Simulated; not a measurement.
# Deforming Cu3Pd

```yaml
crystal:
  lattice:
    - [3.69700, 0.00000, 0.00000]
    - [0.00000, 3.69700, 0.00000]
    - [0.00000, 0.00000, 3.65900]
  atoms:
    - { symbol: Cu, position: [0.00000, 0.50000, 0.50000] }
    - { symbol: Cu, position: [0.50000, 0.00000, 0.50000] }
    - { symbol: Cu, position: [0.50000, 0.50000, 0.00000] }
    - { symbol: Pd, position: [0.00000, 0.00000, 0.00000] }
```

Atom numbers follow the list: Cu1, Cu2, Cu3, Pd4.

The conventional cell has a = 3.697 Å, b = 3.697 Å, c = 3.659 Å, α = 90.00°, β = 90.00°, γ = 90.00°. Cu (atom 1) is surrounded by 8 Cu at 2.60 to 2.61 Å and 4 Pd at 2.60 Å. Cu (atom 3) is surrounded by 8 Cu at 2.60 Å and 4 Pd at 2.61 Å. Pd (atom 4) has 12 Cu at 2.60 to 2.61 Å as nearest neighbours.

The cell comes from COD entry 1525112, which wasn't checked; take it as a given geometry.

Spin polarisation is left out, and whether a magnetic state lies lower isn't shown here.

The calculation used DFT, PBEsol, all-electron LAPW, scalar-relativistic.

The runs use a Γ-centred 11×11×11 k mesh, Fermi–Dirac smearing of 0.05 eV, basis error target 1 meV/atom, no spin polarisation.

The unchanged cell is at -4.02 GPa.

In a metal, stresses and small energies carry noise from the k mesh.

x, y and z are the Cartesian axes of the cell as listed; fractional coordinates follow a strain, and an engineering shear is twice the off-diagonal strain component.

(1) With this change (equal xy, yz and zx engineering shear strains of -2 %), what becomes of the energy and stress?

(2) With this change (equal xy, yz and zx engineering shear strains of -1 %), what becomes of the energy and stress?

(3) With this change (equal xy, yz and zx engineering shear strains of +1 %), what becomes of the energy and stress?

(4) With this change (equal xy, yz and zx engineering shear strains of +2 %), what becomes of the energy and stress?

Answers

(1) Energy change +4 meV/atom; stress change (xx, yy, zz, yz, xz, xy) 0.20, 0.20, 0.18, 1.57, 1.57, 1.44 GPa, compression positive.

(2) Energy change under 1 meV/atom; stress change (xx, yy, zz, yz, xz, xy) 0.05, 0.05, 0.04, 0.80, 0.80, 0.72 GPa, compression positive.

(3) Energy change under 1 meV/atom; stress change (xx, yy, zz, yz, xz, xy) 0.05, 0.05, 0.04, -0.81, -0.81, -0.73 GPa, compression positive.

(4) Energy change +4 meV/atom; stress change (xx, yy, zz, yz, xz, xy) 0.21, 0.21, 0.19, -1.61, -1.61, -1.48 GPa, compression positive.

Time and hardware: 5 timed runs behind this (inputs of 4 atoms) took 2.4 to 4.1 min of wall time each (median 3.7 min), on one thread of Intel Xeon 6975P-C (Granite Rapids) or Intel Xeon Platinum 8488C (Sapphire Rapids). Launch command: `dft run input.yaml --threads 1 --pin off --max-ram 4096MiB --backend cpu --events-out ev --progress --plain --runs-dir out`. The hosts were shared, and the program was a development build.
